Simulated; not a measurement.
# TiSi (Amm2) in the unnamed code: convergence with smearing width

Aim: find how far smearing width must go before the results for TiSi settle, at PBE+U. This setting moves, with any that are tied to it; all else stays.

Everything below comes from runs of the unnamed code. Logs are shortened: lines on timing, memory, paths and dates and some standing lists are left out, and cuts for length are marked.

## (1) The structure

The structure is orthorhombic, space group Amm2 (No. 38). Conventional cell: a = 3.799 Å, b = 3.613 Å, c = 4.279 Å, α = 90.00°, β = 90.00°, γ = 90.00°. Ti (site symmetry mm2) has 8 Si at 2.62 to 2.90 Å and 4 Ti at 2.80 Å as nearest neighbours. Si (site symmetry mm2) is surrounded by 8 Ti at 2.62 to 2.90 Å and 4 Si at 2.80 Å.

The cell comes from a database or a generator and needn't be the stable form of this composition.

## (2) With smearing width 0.3 eV

The input, input.yaml:

```yaml
crystal:
  lattice:
    - [3.798949, 0.0, 0.0]
    - [0.0, 1.806697, 2.139481]
    - [0.0, -1.806697, 2.139481]
  atoms:
    - { symbol: Ti, position: [0.0, 0.044836, 0.044836] }
    - { symbol: Si, position: [0.5, 0.556664, 0.556664] }
hamiltonian:
  xc: pbe
  pseudopotentials: { kind: paw, source: jth }
  hubbard: { sites: [{ species: Ti, l: d, u_eff: 5.3 }] }
kpoints:
  mp_grid: { grid: [6, 8, 8] }
scf:
  occupations: { method: gaussian, width: 0.3 }
output:
  forces: true
  stress: true
  eigenvalues: true
```

Potentials or basis: JTH PAW.

On the command line:

```
$ dft run input.yaml --threads 2 --pin off --max-ram 5632MiB --backend cpu --events-out ev --progress --plain --runs-dir out
```

What it wrote:

```text
Warning: the checks of this Ti dataset prove no rule for summing its radial tables, as where they were carried onto another mesh than they were made on, and Gregory's rule is taken, under which a leading mesh point left out moves its sums only by what lay on the interval it spanned. That does not make them correct, and they differ from Quantum ESPRESSO's on this file; a re-export a fraction of a mesh step off can move them. hamiltonian.pseudopotentials.radial_quadrature: simpson_from_first_knot sums it by `pw.x`'s rule; on a PAW file no value gives `pw.x`'s numbers. What more to know: hamiltonian.pseudopotentials.radial_quadrature, in the input reference
Warning: the checks of this Si dataset prove no rule for summing its radial tables, as where they were carried onto another mesh than they were made on, and Gregory's rule is taken, under which a leading mesh point left out moves its sums only by what lay on the interval it spanned. That does not make them correct, and they differ from Quantum ESPRESSO's on this file; a re-export a fraction of a mesh step off can move them. hamiltonian.pseudopotentials.radial_quadrature: simpson_from_first_knot sums it by `pw.x`'s rule; on a PAW file no value gives `pw.x`'s numbers. What more to know: hamiltonian.pseudopotentials.radial_quadrature, in the input reference
Warning: RAYON_NUM_THREADS=2 ignored (pool sized by the plan → 2); use --threads N
Ti: projections on atomic orbitals take those of the free atom [Ne] 3s2 3p6 3d2 4s2, of charge +0.00 (hamiltonian.pseudopotentials.projection_atoms); the dataset's partial waves leave at most 1.9e-4 of an orbital's norm unspanned inside its sphere
Si: projections on atomic orbitals take those of the free atom [Ne] 3s2 3p2, of charge +0.00 (hamiltonian.pseudopotentials.projection_atoms); the dataset's partial waves leave at most 2.2e-9 of an orbital's norm unspanned inside its sphere
Engine: dft, aarch64-unknown-linux-gnu
Pseudopotentials: kind: paw
Pseudopotential: Ti, paw, valence charge 12, recommended cutoff 1230 eV (normal), Ti.paw
Pseudopotential: Si, paw, valence charge 4, recommended cutoff 390 eV (normal), Si.paw
Functional definition: PBE
  parameter kappa = 0.804
  parameter beta = 0.06672455060314922
  exchange = pbe_x(kappa = kappa, mu = beta*pi^2/3)
  correlation = pbe_c(beta = beta)
Crystal: 2 atoms, lattice volume = 29.369 Å³
Basis set: ecut = 1230 eV, 2871 PW (Γ), exchange–correlation on 108×80×80 points (8 copies of the dense FFT grid, shifted against one another)
Bands: 12, of which v1, the nominal top of the filled ones, is band 8 counted from 1 (7 counted from 0)
Symmetry: 4 space group operations
Space group: Amm2 (ITA 38), of the structure as read, at distance tolerance 3.1e-5 Å
k-points: 84 of 384 (time reversal used)
Non-local potential: Ti, projectors of the file, l = 0: 2, l = 1: 2, l = 2: 2
Non-local potential: Si, projectors of the file, l = 0: 2, l = 1: 2
PAW form: soft (Blöchl's): semilocal exchange-correlation on the pseudo side does not see the compensation charge
PAW one-centre angular grid: Ti, 590 points (default); XC on 64 Gauss nodes
PAW one-centre angular grid: Si, 110 points (default); XC on 97 of its mesh's 825 points in the sphere
Initial density: superposition of atomic densities (chi_scale 0.1, normalization cell, long waves kept (reshape's long-wave potential 0.00 eV rms))
[... 20 lines left out ...]
Entropy (-TS):   -0.029164 eV (-14.582 meV/atom)
Fermi energy:    13.891424 eV
--- Per-component energies (eV) ---
  E_band       = -128.885451
  E_kinetic    = 254.435195
  E_local      = -1011.873635  (includes V_loc(G=0)·N_el)
  E_nonlocal   = 149.869301
  E_hartree    = 387.023974
  E_xc         = -155.026921
  E_vxc        = -147.220032  (∫ρ·V_xc dr)
  E_hubbard    = 4.634891  (on-site DFT+U / exact-exchange correction)
  E_vhub       = 1.468414  (the Hubbard potential's part of the band-sum identity)
  E_paw        = -1535.719602  (= ΣΔE_a)
  E_vpaw       = -149.617360  (= ΣTr[D̂ρ^β])
  E_aug_tail   = -0.000001  (compensation charges beyond the density's cutoff)
  E_ewald      = -1224.356707
  E_smearing   = -0.029164  (= −TS)
  E_closure    = 0.000000  (closes the sum)
  Σ components = -3131.042668   (vs F -3131.042668, Δ=0.00e0)
--- Forces (eV/Å), atoms counted from 1 ---
  atom   1  Ti    -0.00000000     0.00000000     0.08953570
  atom   2  Si     0.00000000     0.00000000    -0.08982372
  max |Σ_I F_I| component: 2.88e-4 eV/Å
--- Stress (GPa, compression-positive) ---
       13.410097      -0.000000      -0.000000
       -0.000000      11.546805       0.000000
       -0.000000       0.000000       7.330539
  P = ⅓ Tr σ = 10.7625 GPa (107.625 kbar)
--- Band table (eV; the first three rows and the last of 84) ---
  k-point 0: bands = ["-43.7079", "-20.3442", "-19.5155", "-19.5148", "1.8737", "11.5054", "11.8931", "11.9372", "15.7963", "17.2032", "17.8928", "18.6999"]
  k-point 1: bands = ["-43.6991", "-20.3345", "-19.5943", "-19.5102", "2.1871", "11.5208", "11.8166", "12.1385", "16.0222", "17.0427", "17.1889", "17.5283"]
  k-point 2: bands = ["-43.6785", "-20.3114", "-19.7821", "-19.4982", "3.1014", "10.9553", "11.6300", "12.3709", "15.6830", "16.5762", "16.9742", "17.2807"]
  k-point 83: bands = ["-43.5806", "-20.2490", "-20.0431", "-19.8609", "9.2298", "10.3932", "10.6549", "10.8295", "15.9373", "16.2501", "16.4172", "16.5590"]
Occupation matrices written to <dir>
```

Wall time 11 s (2 threads of Arm Neoverse V2, shared host); peak memory 0.55 GiB.

What came out:

| Property | Result |
| --- | --- |
| Free energy | -3131.0427 eV |
| Pressure | 10.8 GPa |
| Largest force | 0.090 eV/Å |
| Band gap on the k mesh | none (metal or under the smearing width) |

## (3) With smearing width 0.2 eV

input.yaml: that of step 2 with these lines changed.

```diff
@@ -15,3 +15,3 @@
 scf:
-  occupations: { method: gaussian, width: 0.3 }
+  occupations: { method: gaussian, width: 0.2 }
 output:
```

Potentials or basis: JTH PAW.

On the command line:

```
$ dft run input.yaml --threads 2 --pin off --max-ram 5632MiB --backend cpu --events-out ev --progress --plain --runs-dir out
```

It took 11 s on 2 threads of Arm Neoverse V2, shared host; peak memory 0.55 GiB.

What came out:

```
Free energy            : -3131.0351 eV
Pressure               : 10.8 GPa
Largest force          : 0.090 eV/Å
Band gap on the k mesh : none (metal or under the smearing width)
```

## (4) With smearing width 0.15 eV

input.yaml: that of step 3 with these lines changed.

```diff
@@ -15,3 +15,3 @@
 scf:
-  occupations: { method: gaussian, width: 0.2 }
+  occupations: { method: gaussian, width: 0.15 }
 output:
```

On the command line:

```
$ dft run input.yaml --threads 2 --pin off --max-ram 5632MiB --backend cpu --events-out ev --progress --plain --runs-dir out
```

Run time: 11 s. Hardware: 2 threads of Arm Neoverse V2, shared host; peak memory 0.55 GiB.

Results:

```
Free energy            : -3131.0326 eV
Pressure               : 10.8 GPa
Largest force          : 0.090 eV/Å
Band gap on the k mesh : none (metal or under the smearing width)
```

## (5) With smearing width 0.1 eV

input.yaml: that of step 4 with these lines changed.

```diff
@@ -15,3 +15,3 @@
 scf:
-  occupations: { method: gaussian, width: 0.15 }
+  occupations: { method: gaussian, width: 0.1 }
 output:
```

On the command line:

```
$ dft run input.yaml --threads 2 --pin off --max-ram 5632MiB --backend cpu --events-out ev --progress --plain --runs-dir out
```

Run time: 11 s. Hardware: 2 threads of Arm Neoverse V2, shared host; peak memory 0.54 GiB.

What came out:

```
Free energy            : -3131.0309 eV
Pressure               : 10.8 GPa
Largest force          : 0.089 eV/Å
Band gap on the k mesh : none (metal or under the smearing width)
```

## (6) With smearing width 0.05 eV

input.yaml: that of step 5 with these lines changed.

```diff
@@ -15,3 +15,3 @@
 scf:
-  occupations: { method: gaussian, width: 0.1 }
+  occupations: { method: gaussian, width: 0.05 }
 output:
```

Potentials or basis: JTH PAW.

On the command line:

```
$ dft run input.yaml --threads 2 --pin off --max-ram 5632MiB --backend cpu --events-out ev --progress --plain --runs-dir out
```

It took 11 s on 2 threads of Arm Neoverse V2, shared host; peak memory 0.55 GiB.

It converged, with:

| Property | Result |
| --- | --- |
| Free energy | -3131.0298 eV |
| Pressure | 10.8 GPa |
| Largest force | 0.088 eV/Å |
| Band gap on the k mesh | none (metal or under the smearing width) |

## (7) With smearing width 0.025 eV

input.yaml: that of step 6 with these lines changed.

```diff
@@ -15,3 +15,3 @@
 scf:
-  occupations: { method: gaussian, width: 0.05 }
+  occupations: { method: gaussian, width: 0.025 }
 output:
```

On the command line:

```
$ dft run input.yaml --threads 2 --pin off --max-ram 5632MiB --backend cpu --events-out ev --progress --plain --runs-dir out
```

It took 11 s on 2 threads of Arm Neoverse V2, shared host; peak memory 0.56 GiB.

The run converged. Its results:

* Free energy: -3131.0295 eV
* Pressure: 10.8 GPa
* Largest force: 0.088 eV/Å
* Band gap on the k mesh: none (metal or under the smearing width)

## (8) With smearing width 0.01 eV

input.yaml: that of step 7 with these lines changed.

```diff
@@ -15,3 +15,3 @@
 scf:
-  occupations: { method: gaussian, width: 0.025 }
+  occupations: { method: gaussian, width: 0.01 }
 output:
```

On the command line:

```
$ dft run input.yaml --threads 2 --pin off --max-ram 5632MiB --backend cpu --events-out ev --progress --plain --runs-dir out
```

Run time: 11 s. Hardware: 2 threads of Arm Neoverse V2, shared host; peak memory 0.55 GiB.

The run converged. Its results:

* Free energy: -3131.0293 eV
* Pressure: 10.8 GPa
* Largest force: 0.088 eV/Å
* Band gap on the k mesh: none (metal or under the smearing width)

## (9) With smearing width 0.005 eV

input.yaml: that of step 8 with these lines changed.

```diff
@@ -15,3 +15,3 @@
 scf:
-  occupations: { method: gaussian, width: 0.01 }
+  occupations: { method: gaussian, width: 0.005 }
 output:
```

Potentials or basis: JTH PAW.

On the command line:

```
$ dft run input.yaml --threads 2 --pin off --max-ram 5632MiB --backend cpu --events-out ev --progress --plain --runs-dir out
```

It took 14 s on 2 threads of Arm Neoverse V2, shared host; peak memory 0.55 GiB.

Results (log left out):

```yaml
Free_energy: -3131.0293 eV
Pressure: 10.8 GPa
Largest_force: 0.089 eV/Å
Band_gap_on_the_k_mesh: none (metal or under the smearing width)
```

## (10) Summary

```
smearing width  energy less the tightest run, at zero smearing (meV/atom)  pressure (GPa)  SCF cycles  CPU time (s)  peak memory (GiB)
        0.3 eV                                                       0.57           10.76          10            23               0.55
        0.2 eV                                                      -0.11           10.77          10            21               0.55
       0.15 eV                                                      -0.14           10.78          10            21               0.55
        0.1 eV                                                      -0.10           10.80          10            23               0.54
       0.05 eV                                                      -0.11           10.84          10            22               0.55
      0.025 eV                                                      -0.05           10.83          10            21               0.56
       0.01 eV                                                      -0.01           10.81          10            21               0.55
      0.005 eV                                                       0.00           10.81          10            28               0.55
```

Against the tightest run, the energy stays within 1 meV/atom from 0.3 eV on; the pressure stays within 0.1 GPa from 0.3 eV on. Narrower smearing needs a denser k mesh, so at a fixed mesh the narrowest width isn't the most accurate. The tightest run that finished is the yardstick and may itself not be fully converged.

Caveats: U without spin polarisation on a metal has little footing; the U is typed as a test and isn't derived for this compound.
